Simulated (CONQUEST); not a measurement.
Crystal: Hf2Cu.

```
Hf Cu
1.0
     3.16950    0.00000    0.00000
     0.00000    3.16950    0.00000
     0.00000    0.00000   11.13330
Hf Cu
4 2
Cartesian
  0.0000 0.0000 7.3480
  1.5848 1.5848 1.7813
  0.0000 0.0000 3.7853
  1.5848 1.5848 9.3520
  0.0000 0.0000 0.0000
  1.5848 1.5848 5.5667
```

```yaml
Program: CONQUEST 1.3
Task: single point
Functional: PBE
Potentials_or_basis: PseudoDojo NC PBE, DZP, grid cutoff 150 Ha
k_mesh: 8 × 8 × 3
Occupations: fermi-dirac, width 0.05 eV
Spin: no spin polarisation
```

On this cell: pressure 3.2 GPa; largest force 0.772 eV/Å; band gap on the k mesh none (metal or under the smearing width).

The same run follows on a disturbed copy (atoms moved at random, drawn with an rms of 0.05 Å):

```
Hf Cu
1.0
     3.16950    0.00000    0.00000
     0.00000    3.16950    0.00000
     0.00000    0.00000   11.13330
Hf Cu
4 2
Direct
  0.49365 0.49015 0.15845
  0.99365 0.99015 0.65845
  0.00952 0.00580 0.33972
  0.50952 0.50580 0.83972
  0.00744 0.98259 0.99825
  0.50744 0.48259 0.49825
```

Task: What changes?

Result: The energy (extrapolated to zero smearing) moves by +3.6 meV/atom; pressure 2.8 GPa; largest force 0.816 eV/Å; band gap on the k mesh none (metal or under the smearing width).

Forces in eV/Å, atoms in the order of the input:
```
Hf   0.331  0.202 -0.654
Hf   0.331  0.202 -0.653
Hf  -0.267 -0.392  0.663
Hf  -0.267 -0.392  0.664
Cu  -0.058  0.197 -0.003
Cu  -0.058  0.197 -0.003
```

Stress tensor (GPa, compression positive):
```
 2.63 -0.05 -0.78
-0.05  2.60 -0.74
-0.78 -0.74  3.21
```

Caveats: the box holds several primitive cells, so bands are folded and the points are those of the box's own zone; the basis of atomic orbitals isn't converged, which shifts pressures, moduli and gaps.

Cost: of two timed runs behind this (PBE single point), the shorter needed 2.7 min of wall time and the longer 2.9 min, on one thread of AMD EPYC 9R45 (Zen 5). Launch command: `Conquest`. The hosts were shared with other jobs, which can slow a run.
